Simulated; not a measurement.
Straining MnIr

Computed with an electronic-structure code, DFT PBEsol, scalar-relativistic, plane waves, PAW. Run with 420 eV cutoff, 20×20×14 k-mesh, Gaussian smearing of 0.10 eV, collinear spin.

Starting point, cell and atoms relaxed:

```yaml
crystal:
  lattice:
    - [2.62433, 0.00000, 0.00000]
    - [0.00000, 2.62433, 0.00000]
    - [0.00000, 0.00000, 3.61451]
  atoms:
    - { symbol: Mn, position: [0.50000, 0.50000, 0.50000] }
    - { symbol: Ir, position: [0.00000, 0.00000, 0.00000] }
```

Deformation: uniaxial strain along c, with the lengths of a and b and the atoms relaxed and the angles held, all within the symmetry that the strain leaves. Energies are extrapolated to zero smearing. On this cell's mesh the reference holds a stress of up to 0.37 GPa.

Spin-orbit coupling is left out, which matters for the bands and energies of heavy elements.

```csv
strain (%),ΔE (meV/atom),a (Å),b (Å),c (Å),moment (μB/cell)
-6.0,60.5,2.673,2.673,3.398,1.09
-4.0,26.2,2.654,2.654,3.470,1.07
-2.0,6.3,2.638,2.638,3.542,1.07
+0.0,0.0,2.624,2.624,3.615,1.08
+2.0,6.0,2.609,2.609,3.687,1.09
+4.0,23.4,2.597,2.597,3.759,1.10
+6.0,51.8,2.586,2.586,3.831,1.11
```

Q: What stiffness (1/V) d²E/dε² at zero strain does a cubic fit over all points give?

A: A cubic fit gives (1/V) d²E/dε² = 402 GPa at zero strain (Young's modulus along this axis, angles held).

Q: How does the free axis a answer a small strain?

A: Between the innermost points its strain is -0.27 times the applied one.

Cost: 7 runs of about 17 core-minutes in all, on Intel Xeon Platinum 8259CL (Skylake/Cascade Lake) (shared hosts).